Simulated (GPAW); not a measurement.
SiC (Moissanite):

```
Si C
1.0
     3.07600    0.00000    0.00000
    -1.53800    2.66389    0.00000
     0.00000    0.00000    5.04800
Si C
2 2
Direct
  0.66667 0.33333 0.50000
  0.33333 0.66667 0.00000
  0.66667 0.33333 0.88500
  0.33333 0.66667 0.38500
```

```yaml
Program: GPAW 26.7.0
Task: relaxation of cell and atoms
Functional: PBEint
Potentials_or_basis: PAW data sets generated in the run's folder for this functional
Cutoff: 800 eV
Basis: pw
k_mesh: 7 × 7 × 4
Occupations: fermi-dirac, width 0.05 eV
Spin: no spin polarisation
```

At the start: pressure 3.1 GPa; volume 10.34 Å³/atom.

How do energy, volume and symmetry change on relaxing?

Over 6 steps the energy falls by 10.5 meV/atom and the volume is 10.47 Å³/atom (+1.2 %); space group P6_3mc (No. 186, to 0.05 Å).

Step by step:
```
step  energy change (eV)  largest force (eV/Å)  pressure (GPa)  volume (Å³)
   1              0.0000                0.7641            3.05        41.36
   2             -0.0283                0.4122            2.36        41.45
   3             -0.0399                0.0571            1.45        41.60
   4             -0.0405                0.0162            1.26        41.64
   5             -0.0416                0.0293            0.49        41.78
   6             -0.0419                0.0188            0.06        41.86
```

Final structure:
```
CELL_PARAMETERS angstrom
3.08910 0.00000 0.00000
-1.54455 2.67524 0.00000
0.00000 0.00000 5.06580
ATOMIC_POSITIONS crystal
Si 0.66667 0.33333 0.50445
Si 0.33333 0.66667 0.00445
C 0.66667 0.33333 0.88055
C 0.33333 0.66667 0.38055
```

Caveat: the real-space grid changes only in steps as the cell moves.

Timing: the PBEint cell relaxation behind this (4 atoms in its input) took 65 s on one thread of Intel Xeon 6975P-C (Granite Rapids). The host was shared with other jobs.
